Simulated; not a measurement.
Theory: DFT PBE, scalar-relativistic, plane waves, PAW. All cells share a 420 eV cutoff and Γ-centred k meshes spaced at most about 0.3 Å⁻¹ (about 0.25 or finer for metals, 2π included). No spin polarisation.

Each guess is relaxed in cell and atoms at zero pressure, on a coarse mesh first where it starts far from rest and then on a converged one. The steps can't lower the symmetry of the start, but it can rise. Energies are static (0 K, no zero-point motion).

This guess for HfSi isn't its lowest structure:

```cif
data_structure
_symmetry_space_group_name_H-M 'Fm-3m'
_symmetry_Int_Tables_number 225
_cell_length_a 4.8317
_cell_length_b 4.8317
_cell_length_c 4.8317
_cell_angle_alpha 90.000
_cell_angle_beta 90.000
_cell_angle_gamma 90.000
_cell_volume 112.80
loop_
_atom_site_label
_atom_site_type_symbol
_atom_site_symmetry_multiplicity
_atom_site_Wyckoff_symbol
_atom_site_fract_x
_atom_site_fract_y
_atom_site_fract_z
_atom_site_occupancy
Hf1 Hf 4 b 0.50000 0.00000 0.00000 1
Si1 Si 4 a 0.00000 0.00000 0.00000 1
```

Question: Where does the relaxation end?

Answer: Fm-3m at 14.1 Å³/atom → Fm-3m (rock salt type) at 19.2 Å³/atom. Conventional cell: a = 5.355 Å. Around Hf lie 6 Si at 2.68 Å; Si has 6 Hf at 2.68 Å.

```
CELL_PARAMETERS angstrom
0.00000 2.67751 2.67751
2.67751 0.00000 2.67751
2.67751 2.67751 0.00000
ATOMIC_POSITIONS crystal
Hf 0.50000 0.50000 0.50000
Si 0.00000 0.00000 0.00000
```

Question: How far does this end lie above the lowest form of HfSi relaxed in the same way, and what is that form?

Answer: It lies 251 meV/atom above the lowest of the 10 forms computed, a structure that the Crystallography Open Database (COD) lists, of the FeB type. Space group Pnma (No. 62), orthorhombic, a = 6.897 Å, b = 3.795 Å, c = 5.248 Å. Hf is surrounded by 7 Si at 2.71–2.89 Å; Si has 2 Si at 2.47 Å and 7 Hf at 2.71–2.89 Å. That form has 17.2 Å³/atom and no gap on its mesh, nor has the guess's end. Counting Si atoms around Hf (those within 1.25 times the shortest such distance or 1.15 times the sum of covalent radii), the guess's end has Hf 6 and the lowest form has Hf 7. The lowest form holds Si–Si chains (shortest 2.47 Å); in the guess's end the shortest Si–Si distance is 3.79 Å.

Spin–orbit coupling, which can matter for Hf, is left out. Some candidate types were left out of the draw beforehand, so a known form may be missing.
